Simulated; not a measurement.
HgTe (Coloradoite): the effect of target pressure

HgTe (Coloradoite):

```
Hg Te
1.0
     0.00000    3.21450    3.21450
     3.21450    0.00000    3.21450
     3.21450    3.21450    0.00000
Hg Te
1 1
Direct
  0.00000 0.00000 0.00000
  0.75000 0.75000 0.75000
```

Alike in all runs:

- Program: an electronic-structure code
- Task: relaxation of cell and atoms
- Functional: PBE
- Potentials or basis: built-in PAW
- Cutoff: 420 eV (not typed: the program's choice for these potentials)
- k mesh: 7 × 7 × 7
- Occupations: fermi-dirac, width 0.05 eV
- Spin: no spin polarisation

Each run relaxes the cell or the atoms first.

```tsv
target pressure	relaxed volume (Å³/atom)
0 GPa	36.79
2 GPa	34.95
5 GPa	?
10 GPa	30.65
20 GPa	27.74
30 GPa	25.84
```

What does the run with target pressure 5 GPa give?

Relaxed volume 32.96 Å³/atom.

Worked out: In Murnaghan's law V^(-B') rises as a straight line in P. The other rows fit best with B' = 4.3, V0 = 36.76 Å³/atom and B0 = 36 GPa, which gives 32.99 Å³/atom at 5 GPa, against the run's 32.96.

Caveats: the plane-wave basis is chosen anew once the cell has moved, so the energies of steps on either side of that aren't comparable; the volume moved by over 15 % (some runs).

Cost: 6 timed runs behind this (PBE cell relaxation; inputs of 2 atoms) needed 9.7 to 15 s of wall time each (median 13 s), on 2 threads of Arm Neoverse V1. Launch command: `dft run input.yaml --threads 2 --pin off --max-ram 5632MiB --backend cpu --events-out ev --progress --plain --runs-dir out`. The hosts were shared, and the program was a development build.
